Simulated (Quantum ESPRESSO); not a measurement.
# Zn (Im-3m) in Quantum ESPRESSO: further runs

One crystal, Zn, is run at these levels: PBE+D3(BJ), rSCAN; tasks: real-space fields.

Everything below comes from runs of Quantum ESPRESSO 7.5. Logs are shortened: lines on timing, memory, paths and dates and some standing lists are left out, and cuts for length are marked.

## Step 1: The structure

It takes space group Im-3m (No. 229, cubic). The conventional cell has a = 3.138 Å, b = 3.138 Å, c = 3.138 Å, α = 90.00°, β = 90.00°, γ = 90.00°. Zn (site symmetry m-3m) is surrounded by 8 Zn at 2.72 Å.

This isn't the form of Zn at room conditions, which is hcp.

## Step 2: Real-space fields, PBE+D3(BJ)

Contents of pw.in:

```
&CONTROL
  calculation = 'scf'
  prefix = 'pwscf'
  outdir = './tmp'
  pseudo_dir = './pseudo'
  tprnfor = .true.
  tstress = .true.
  disk_io = 'low'
/
&SYSTEM
  ibrav = 0
  nat = 1
  ntyp = 1
  ecutwfc = 36
  ecutrho = 216
  nbnd = 12
  occupations = 'smearing'
  smearing = 'mv'
  degauss = 0.00734986
  vdw_corr = 'grimme-d3'
  dftd3_version = 4
/
&ELECTRONS
  conv_thr = 2d-10
  electron_maxstep = 120
  mixing_beta = 0.5
/
ATOMIC_SPECIES
Zn    65.3800 Zn.GGA_PBE-JTH.UPF
CELL_PARAMETERS angstrom
  -1.5690370000    1.5690370000    1.5690370000
   1.5690370000   -1.5690370000    1.5690370000
   1.5690370000    1.5690370000   -1.5690370000
ATOMIC_POSITIONS angstrom
Zn     0.0000000000    0.0000000000    0.0000000000
K_POINTS automatic
12 12 12 0 0 0
```

Contents of pp_density.in:

```
&INPUTPP
  prefix = 'pwscf'
  outdir = './tmp'
  filplot = 'density.dat'
  plot_num = 0
/
&PLOT
  nfile = 1
  filepp(1) = 'density.dat'
  iflag = 3
  output_format = 6
  fileout = 'density.cube'
/
```

Contents of pp_potential.in:

```
&INPUTPP
  prefix = 'pwscf'
  outdir = './tmp'
  filplot = 'potential.dat'
  plot_num = 11
/
&PLOT
  nfile = 1
  filepp(1) = 'potential.dat'
  iflag = 3
  output_format = 6
  fileout = 'potential.cube'
/
```

Contents of pp_potential_ks.in:

```
&INPUTPP
  prefix = 'pwscf'
  outdir = './tmp'
  filplot = 'potential_ks.dat'
  plot_num = 1
/
&PLOT
  nfile = 1
  filepp(1) = 'potential_ks.dat'
  iflag = 3
  output_format = 6
  fileout = 'potential_ks.cube'
/
```

Potentials or basis: JTH 2.0 PBE.

Command:

```sh
> OMP_NUM_THREADS=1 pw.x -in pw.in > pw.out
> OMP_NUM_THREADS=1 pp.x -in pp_density.in > pp_density.out
> OMP_NUM_THREADS=1 pp.x -in pp_potential.in > pp_potential.out
> OMP_NUM_THREADS=1 pp.x -in pp_potential_ks.in > pp_potential_ks.out
```

pw.out:

```text
This program is part of the open-source Quantum ESPRESSO suite
     for quantum simulation of materials; please cite
         "P. Giannozzi et al., J. Phys.:Condens. Matter 21 395502 (2009);
         "P. Giannozzi et al., J. Phys.:Condens. Matter 29 465901 (2017);
         "P. Giannozzi et al., J. Chem. Phys. 152 154105 (2020);
     in publications or presentations arising from this work. More details at

     file Zn.GGA_PBE-JTH.UPF: wavefunction(s)  0S 0P 0P 3D 0D renormalized
     Message from routine setup:
     using ibrav=0 with symmetry is DISCOURAGED, use correct ibrav instead

     G-vector sticks info
     --------------------
     sticks:   dense  smooth     PW     G-vecs:    dense   smooth      PW
     Sum         419     283    129                 5481     3055     887

     Using Slab Decomposition

     bravais-lattice index     =            0
     lattice parameter (alat)  =       5.1356  a.u.
     unit-cell volume          =     104.2692 (a.u.)^3
     number of atoms/cell      =            1
     number of atomic types    =            1
     number of electrons       =        12.00
     number of Kohn-Sham states=           12
     kinetic-energy cutoff     =      36.0000  Ry
     charge density cutoff     =     216.0000  Ry
     scf convergence threshold =      2.0E-10
     mixing beta               =       0.5000
     number of iterations used =            8  plain     mixing
     Exchange-correlation= SLA PW PBX PBC
                           (   1   4   3   4   0   0   0)

     celldm(1)=   5.135618  celldm(2)=   0.000000  celldm(3)=   0.000000
     celldm(4)=   0.000000  celldm(5)=   0.000000  celldm(6)=   0.000000

     crystal axes: (cart. coord. in units of alat)
               a(1) = (  -0.577350   0.577350   0.577350 )
               a(2) = (   0.577350  -0.577350   0.577350 )
               a(3) = (   0.577350   0.577350  -0.577350 )

     reciprocal axes: (cart. coord. in units 2 pi/alat)
               b(1) = ( -0.000000  0.866025  0.866025 )
               b(2) = (  0.866025 -0.000000  0.866025 )
               b(3) = (  0.866025  0.866025  0.000000 )

     PseudoPot. # 1 for Zn read from file:
     Zn.GGA_PBE-JTH.UPF
     Pseudo is Projector augmented-wave + core cor, Zval = 12.0
     Generated using ATOMPAW code
     Shape of augmentation charge: SINC**2
     Using radial grid of 1049 points,  6 beta functions with:
                l(1) =   0
                l(2) =   0
                l(3) =   1
                l(4) =   1
                l(5) =   2
                l(6) =   2
     Q(r) pseudized with 0 coefficients

     atomic species   valence    mass     pseudopotential
     Zn               12.00    65.38000     Zn( 1.00)

     48 Sym. Ops., with inversion, found

   Cartesian axes

     site n.     atom                  positions (alat units)
         1        Zn     tau(   1) = (   0.0000000   0.0000000   0.0000000  )

     --------------------------------------------
     DFT-D3 Dispersion Correction (3-body terms):
     --------------------------------------------
       Reference C6 values for interpolation:

         atom   Coordination number   C6
         Zn         0.000           681.04
         Zn         1.942           306.91

       Values used:

         atom   Coordination number  R0_AB[au]  C6      C8
         Zn         7.520            3.053    306.91  23930.67

         Molecular C6 ( Ry / a.u.^6 ) =       306.91

     number of k points=    72  Marzari-Vanderbilt smearing, width (Ry)=  0.0073
                       cart. coord. in units 2pi/alat
        k(    1) = (   0.0000000   0.0000000   0.0000000), wk =   0.0011574
        k(    2) = (   0.0721688   0.0721688   0.0000000), wk =   0.0138889
        k(    3) = (   0.1443376   0.1443376   0.0000000), wk =   0.0138889
        k(    4) = (   0.2165064   0.2165064   0.0000000), wk =   0.0138889
        k(    5) = (   0.2886751   0.2886751   0.0000000), wk =   0.0138889
        k(    6) = (   0.3608439   0.3608439   0.0000000), wk =   0.0138889
[... 64 lines left out ...]
        k(   71) = (  -0.8660254  -0.0721688  -0.0721688), wk =   0.0138889
        k(   72) = (  -0.8660254  -0.8660254  -0.8660254), wk =   0.0011574

     Dense  grid:     5481 G-vectors     FFT dimensions: (  25,  25,  25)

     Smooth grid:     3055 G-vectors     FFT dimensions: (  20,  20,  20)

     Initial potential from superposition of free atoms

     starting charge      11.9998, renormalised to      12.0000
     Starting wfcs are   18 randomized atomic wfcs

     Self-consistent Calculation

     iteration #  1     ecut=    36.00 Ry     beta= 0.50
     Davidson diagonalization with overlap
     ethr =  1.00E-02,  avg # of iterations =  7.2

     Threshold (ethr) on eigenvalues was too large:
     Diagonalizing with lowered threshold

     Davidson diagonalization with overlap
     ethr =  4.01E-04,  avg # of iterations =  3.0

     total energy              =    -243.81563795 Ry
     estimated scf accuracy    <       0.04832717 Ry

     iteration #  2     ecut=    36.00 Ry     beta= 0.50
     Davidson diagonalization with overlap
     ethr =  4.03E-04,  avg # of iterations =  2.5
[... 4 lines left out ...]
     iteration #  3     ecut=    36.00 Ry     beta= 0.50
     Davidson diagonalization with overlap
     ethr =  1.12E-04,  avg # of iterations =  2.8

     total energy              =    -243.85485673 Ry
     estimated scf accuracy    <       0.00030878 Ry

     iteration #  4     ecut=    36.00 Ry     beta= 0.50
     Davidson diagonalization with overlap
     c_bands:  1 eigenvalues not converged
     c_bands:  1 eigenvalues not converged
     c_bands:  1 eigenvalues not converged
     ethr =  2.57E-06,  avg # of iterations =  6.5

     total energy              =    -243.85493979 Ry
     estimated scf accuracy    <       0.00030770 Ry

     iteration #  5     ecut=    36.00 Ry     beta= 0.50
     Davidson diagonalization with overlap
     c_bands:  1 eigenvalues not converged
     ethr =  2.56E-06,  avg # of iterations =  2.3

     total energy              =    -243.85500944 Ry
     estimated scf accuracy    <       0.00002003 Ry

     iteration #  6     ecut=    36.00 Ry     beta= 0.50
     Davidson diagonalization with overlap
     ethr =  1.67E-07,  avg # of iterations =  2.1

     total energy              =    -243.85501551 Ry
     estimated scf accuracy    <       0.00000110 Ry
[... 12 lines left out ...]
     total energy              =    -243.85501660 Ry
     estimated scf accuracy    <       0.00000002 Ry

     iteration #  9     ecut=    36.00 Ry     beta= 0.50
     Davidson diagonalization with overlap
     ethr =  1.99E-10,  avg # of iterations =  2.5

     End of self-consistent calculation

          k = 0.0000 0.0000 0.0000 (   381 PWs)   bands (ev):

     2.1705   4.7742   4.7742   4.7742   5.2714   5.2714  31.4041  31.4041
    31.4041  32.9075  32.9075  32.9075

          k = 0.0722 0.0722 0.0000 (   376 PWs)   bands (ev):

     2.3888   4.7541   4.7792   4.8253   5.2527   5.2728  28.6265  29.9932
    30.4588  31.6338  31.6943  32.7198
[... 343 lines left out ...]
     4.2656   4.2726   5.4420   5.4703   5.5309  15.5817  15.6573  16.9610
    20.6507  22.0163  22.3799  42.5653

          k =-0.8660-0.8660-0.8660 (   370 PWs)   bands (ev):

     4.2251   4.2251   5.5256   5.5256   5.5256  16.6709  16.6709  16.6709
    19.9240  21.0355  21.0355  44.5809

     the Fermi energy is    12.4737 ev

!    total energy              =    -243.85501662 Ry
     total all-electron energy =      -243.855017 Ry
     estimated scf accuracy    <          1.5E-10 Ry
     smearing contrib. (-TS)   =      -0.00001027 Ry
     internal energy E=F+TS    =    -243.85500635 Ry

     The total energy is F=E-TS. E is the sum of the following terms:
     one-electron contribution =     -60.18913097 Ry
     hartree contribution      =      28.00344114 Ry
     xc contribution           =     -15.85631464 Ry
     ewald contribution        =     -88.37112025 Ry
     DFT-D3 Dispersion         =      -0.02639239 Ry
     one-center paw contrib.   =    -107.41548923 Ry

     convergence has been achieved in   9 iterations

     Forces acting on atoms (cartesian axes, Ry/au):

     atom    1 type  1   force =     0.00000000    0.00000000    0.00000000

     Total force =     0.000000     Total SCF correction =     0.000000

     Computing stress (Cartesian axis) and pressure

          total   stress  (Ry/bohr**3)                   (kbar)     P=      -50.88
  -0.00034586  -0.00000000   0.00000000          -50.88       -0.00        0.00
  -0.00000000  -0.00034586   0.00000000           -0.00      -50.88        0.00
  -0.00000000  -0.00000000  -0.00034586           -0.00       -0.00      -50.88

=------------------------------------------------------------------------------=
   JOB DONE.
=------------------------------------------------------------------------------=
```

pp_density.out:

```text
This program is part of the open-source Quantum ESPRESSO suite
     for quantum simulation of materials; please cite
         "P. Giannozzi et al., J. Phys.:Condens. Matter 21 395502 (2009);
         "P. Giannozzi et al., J. Phys.:Condens. Matter 29 465901 (2017);
         "P. Giannozzi et al., J. Chem. Phys. 152 154105 (2020);
     in publications or presentations arising from this work. More details at

     file Zn.GGA_PBE-JTH.UPF: wavefunction(s)  0S 0P 0P 3D 0D renormalized

     IMPORTANT: XC functional enforced from input :
     Exchange-correlation= PBE
                           (   1   4   3   4   0   0   0)
     Any further DFT definition will be discarded
     Please, verify this is what you really want

     G-vector sticks info
     --------------------
     sticks:   dense  smooth     PW     G-vecs:    dense   smooth      PW
     Sum         419     283    129                 5481     3055     887

     Using Slab Decomposition

     Calling punch_plot, plot_num =   0
     Writing data to file  density.dat
     Reading data from file  density.dat

     Writing data to be plotted to file density.cube
     Plot Type: 3D                     Output format: Gaussian cube

=------------------------------------------------------------------------------=
   JOB DONE.
=------------------------------------------------------------------------------=
```

pp_potential.out:

```text
This program is part of the open-source Quantum ESPRESSO suite
     for quantum simulation of materials; please cite
         "P. Giannozzi et al., J. Phys.:Condens. Matter 21 395502 (2009);
         "P. Giannozzi et al., J. Phys.:Condens. Matter 29 465901 (2017);
         "P. Giannozzi et al., J. Chem. Phys. 152 154105 (2020);
     in publications or presentations arising from this work. More details at

     file Zn.GGA_PBE-JTH.UPF: wavefunction(s)  0S 0P 0P 3D 0D renormalized

     IMPORTANT: XC functional enforced from input :
     Exchange-correlation= PBE
                           (   1   4   3   4   0   0   0)
     Any further DFT definition will be discarded
     Please, verify this is what you really want

     G-vector sticks info
     --------------------
     sticks:   dense  smooth     PW     G-vecs:    dense   smooth      PW
     Sum         419     283    129                 5481     3055     887

     Using Slab Decomposition

     Calling punch_plot, plot_num =  11
     Writing data to file  potential.dat
     Reading data from file  potential.dat

     Writing data to be plotted to file potential.cube
     Plot Type: 3D                     Output format: Gaussian cube

=------------------------------------------------------------------------------=
   JOB DONE.
=------------------------------------------------------------------------------=
```

It took 9.2 s on 1 thread of Arm Neoverse V1, shared host; peak memory 0.07 GiB.

What came out:

```
Free energy            : -3317.8165 eV
Band gap on the k mesh : none (metal or under the smearing width)
```

Caveat: the cutoff is too short for stress, so the log's stress isn't used; the cutoff is low for these files, which shifts pressure and relaxed volume; the cutoff lies well under what these potentials need, so the values aren't converged; pairwise dispersion overbinds metals, which lowers pressure and volume.

[end of part 1 of 2]
